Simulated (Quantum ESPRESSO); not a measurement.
# LiTaO3 under changes of volume

One of the cells (10.569 Å³/atom); the others are scaled copies at fixed shape and fractional positions:

```
CELL_PARAMETERS angstrom
2.57700 1.48783 4.59433
-2.57700 1.48783 4.59433
0.00000 -2.97566 4.59433
ATOMIC_POSITIONS crystal
Ta 0.49910 0.49910 0.49910
Ta 0.99910 0.99910 0.99910
O 0.13630 0.77357 0.38073
O 0.77357 0.38073 0.13630
O 0.38073 0.13630 0.77357
O 0.88073 0.27357 0.63630
O 0.63630 0.88073 0.27357
O 0.27357 0.63630 0.88073
Li 0.21920 0.21920 0.21920
Li 0.71920 0.71920 0.71920
```

```yaml
Program: Quantum ESPRESSO 7.5
Functional: LDA
Potentials_or_basis: GBRV 1.5 LDA
Cutoff: 762 eV
Density_cutoff: 6095 eV
k_mesh: 6 × 6 × 6
Occupations: fermi-dirac, width 0.05 eV
Spin: no spin polarisation
```

```csv
volume (Å³/atom),energy over the lowest point (meV/atom),pressure (GPa),gap on the mesh (eV)
9.935,14.03,10.9,4.04
10.146,3.30,5.0,3.96
10.358,0.00,-0.3,3.87
10.569,?,?,?
10.781,12.69,-9.4,3.70
10.992,27.36,-13.2,3.62
11.203,46.83,-16.6,3.54
```

**Question.** What does the run at 10.569 Å³/atom give?

**Answer.** Energy over the lowest point 3.37 meV/atom; pressure -5.1 GPa; gap on the mesh 3.78 eV.

Worked out: A Birch-Murnaghan fit of order 3 (a polynomial in V^(-2/3)) to the other rows has its minimum at 10.35 Å³/atom with B0 = V·E''(V) = 247 GPa and B' = 4.3 at fixed shape and positions, which overstates the stiffness. It gives 3.34 meV/atom at 10.569 Å³/atom, against the run's 3.37, and -dE/dV = -4.9 GPa, against -5.1. A straight line through the other rows of the gap, of slope -4.19 eV per unit of ln V, gives 3.78 eV, against the run's 3.78.

Energies are extrapolated to zero smearing.

Caveats: spin-orbit coupling is left out, which moves the levels of the heavy elements.

A mesh can miss the band edges.

Timing: 7 timed runs behind this (LDA single point; inputs of 10 atoms) took 1.8 to 2.6 min of wall time each (median 2.1 min), on 2 MPI ranks of Intel Xeon Platinum 8488C (Sapphire Rapids). Launch command: `OMP_NUM_THREADS=1 mpirun -n 2 pw.x -nk 2 -in pw.in > pw.out`. The hosts were shared with other jobs, which can slow a run.
